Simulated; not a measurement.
# Equation of state of Rb3Sb2Au3 and its gap

A database entry relaxed whole under r2SCAN (R-3m):

```xyz
8
Lattice="3.2611 1.8828 7.3001 -3.2611 1.8828 7.3001 0.0000 -3.7656 7.3001" Properties=species:S:1:pos:R:3 pbc="T T T"
Rb    0.0000    0.0000   10.9502
Rb    0.0000    0.0000    1.7678
Rb    0.0000    0.0000   20.1326
Sb    0.0000    0.0000    5.4097
Sb    0.0000    0.0000   16.4907
Au    0.0000    1.8828    7.3001
Au   -1.6306   -0.9414    7.3001
Au    1.6306   -0.9414    7.3001
```

The cell was scaled uniformly, its shape held, and the atoms relaxed at each volume with plane-wave PAW DFT (r2SCAN, 500 eV, 6×6×6 Γ-centred mesh, fermi-dirac occupations of width 0.020 eV; no spin, no spin-orbit coupling). One row is withheld.

| volume (Å³/atom) | energy over the lowest (meV/atom) | pressure (GPa) | gap over mesh and path (eV) |
| --- | --- | --- | --- |
| 31.601 | 8.6 | 1.46 | 1.272 |
| 32.273 | 3.7 | 0.90 | 1.312 |
| 32.945 | 0.9 | 0.43 | 1.350 |
| 33.618 | 0.0 | 0.01 | 1.384 |
| 34.290 | ? | ? | ? |
| 34.963 | 3.0 | -0.70 | 1.445 |
| 35.635 | 6.5 | -0.97 | 1.472 |

**Question.** Fit the pressures of the other rows to the third-order Birch-Murnaghan form.

**Answer.** With f = [(V₀/V)^(2/3) − 1]/2 and P = 3B₀f(1 + 2f)^(5/2)[1 + 3(B₀′ − 4)f/2], least squares gives V₀ = 33.62 Å³ an atom, B₀ = 19.7 GPa and B₀′ = 5.6; the rows miss the fit by less than 0.01 GPa. The slope of the energies differs from these pressures by less than 0.05 GPa.

**Question.** How does the gap move with volume?

**Answer.** A parabola in ln(V/V₀) through the other rows has the slope dE_g/d ln V = +1.7 eV at V₀, so by B₀ the gap moves by -84 meV a GPa at this fixed shape: it narrows under pressure.

**Question.** What does the withheld row hold?

**Answer.** The fit gives -0.37 GPa at 34.290 Å³; the run gave -0.37 GPa and 0.8 meV an atom. Its gap is 1.416 eV, against 1.416 eV from the parabola.

Caveats: the shape of the cell was held, so B₀ is an upper bound where the axes differ in stiffness; 0 K, fixed nuclei; the symmetry was kept, and this need not be the phase that is stable at 0 K; one mesh for all volumes; r2SCAN gaps lie as a rule under measured ones; the slope of the gap can be off by tens of per cent, more where shallow d levels or spin-orbit coupling act on the edges; no spin-orbit coupling, which narrows gaps of heavier elements; pressure is positive in compression.

Time and hardware: 8 timed runs behind this (inputs of 8 atoms) took 95 s to 2.8 min of wall time each (median 2.4 min), on 2 threads of Intel Xeon 6975P-C (Granite Rapids). Launch command: `dft run input.yaml --threads 2 --pin off --max-ram 5632MiB --backend cpu --events-out ev --progress --plain --runs-dir out`. The hosts were shared, so the times are rough. The program was a development build.
